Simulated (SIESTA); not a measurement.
**Ir2Ru3 in SIESTA: convergence with real-space mesh cutoff**

Input of the first run (real-space mesh cutoff 100 Ry); the others differ in this setting and in those tied to it:

Ir2Ru3.fdf

```
SystemName                      Ir2Ru3
SystemLabel                     Ir2Ru3
NumberOfSpecies                 2
NumberOfAtoms                   5
%block ChemicalSpeciesLabel
  1  44 Ru
  2  77 Ir
%endblock ChemicalSpeciesLabel

LatticeConstant                 1.0 Ang
%block LatticeVectors
     2.7249110840     0.0000000000     0.0000000000
    -1.3624555420     2.3598422218     0.0000000000
     0.0000000000     0.0000000000    23.6613952892
%endblock LatticeVectors
AtomicCoordinatesFormat         Fractional
%block AtomicCoordinatesAndAtomicSpecies
     0.6666666700     0.3333333400     0.3169720090  1  Ru
     0.0000000000     0.0000000000     0.4084860045  2  Ir
     0.6666666700     0.3333333400     0.5000000000  1  Ru
     0.0000000000     0.0000000000     0.5915139955  2  Ir
     0.6666666700     0.3333333400     0.6830279910  1  Ru
%endblock AtomicCoordinatesAndAtomicSpecies

%block kgrid.MonkhorstPack
    8   0   0  0.0
    0   8   0  0.0
    0   0   1  0.0
%endblock kgrid.MonkhorstPack
XC.Functional                   GGA
XC.Authors                      PBE
PAO.BasisSize                   DZP
PAO.EnergyShift                 0.003 Ry
Mesh.Cutoff                     100 Ry
OccupationFunction              FD
ElectronicTemperature           0.05 eV
Slab.DipoleCorrection           vacuum
MaxSCFIterations                120
SCF.MustConverge                false
SCF.Mixer.Method                Pulay
SCF.Mixer.Weight                0.25
SCF.Mixer.History               8
SCF.DM.Tolerance                5.0e-05
SCF.H.Tolerance                 1.0e-03 eV
WriteForces                     true
Charge.Mulliken                 end
%block PAO.Basis
  Ru 5
  n=4 0 2
    2.997 0.000
  n=5 0 2
    8.634 0.000
  n=4 1 2
    3.435 0.000
  n=5 1 1
    8.634
  n=4 2 2
    5.937 0.000
  Ir 5
  n=5 0 2
    2.793 0.000
  n=6 0 2
    6.789 0.000
  n=5 1 2
    3.326 0.000
  n=6 1 1
    6.789
  n=5 2 2
    5.613 0.000
%endblock PAO.Basis
```

Potentials or basis: PseudoDojo 0.4 standard (PBE files), DZP (energy shift 0.003 Ry; two zetas on semicore shells).

Launch:

```bash
$ siesta Ir2Ru3.fdf > Ir2Ru3.out 2>&1
```

Hardware: 1 thread of Arm Neoverse V1, on a shared host.

Problem. The values tried are 100 Ry, 150 Ry, 200 Ry, 300 Ry, 400 Ry, 500 Ry, 700 Ry, 900 Ry, 1200 Ry, loosest first. From which on does the energy stay within 1 meV/atom of the tightest run that finished?

Solution. From 300 Ry on.

| real-space mesh cutoff | energy less the tightest run, at zero smearing (meV/atom) | largest force (eV/Å) | SCF cycles | CPU time (s) | peak memory (GiB) |
| --- | --- | --- | --- | --- | --- |
| 100 Ry | -21.25 | 0.372 | 16 | 26 | 0.18 |
| 150 Ry | -9.47 | 0.364 | 16 | 30 | 0.19 |
| 200 Ry | -2.09 | 0.378 | 17 | 43 | 0.23 |
| 300 Ry | -0.73 | 0.378 | 17 | 61 | 0.27 |
| 400 Ry | -0.54 | 0.374 | 17 | 67 | 0.29 |
| 500 Ry | -0.45 | 0.378 | 17 | 78 | 0.32 |
| 700 Ry | -0.08 | 0.379 | 17 | 130 | 0.46 |
| 900 Ry | -0.04 | 0.377 | 17 | 190 | 0.65 |
| 1200 Ry | 0.00 | 0.377 | 17 | 230 | 0.78 |

Against the tightest run, the largest force stays within 0.005 eV/Å from 200 Ry on. Values are those asked for, which the program may round to a finer grid. The tightest run that finished is the yardstick and may itself not be fully converged.

 The run has no spin-orbit coupling, so splittings on Ir are missing.
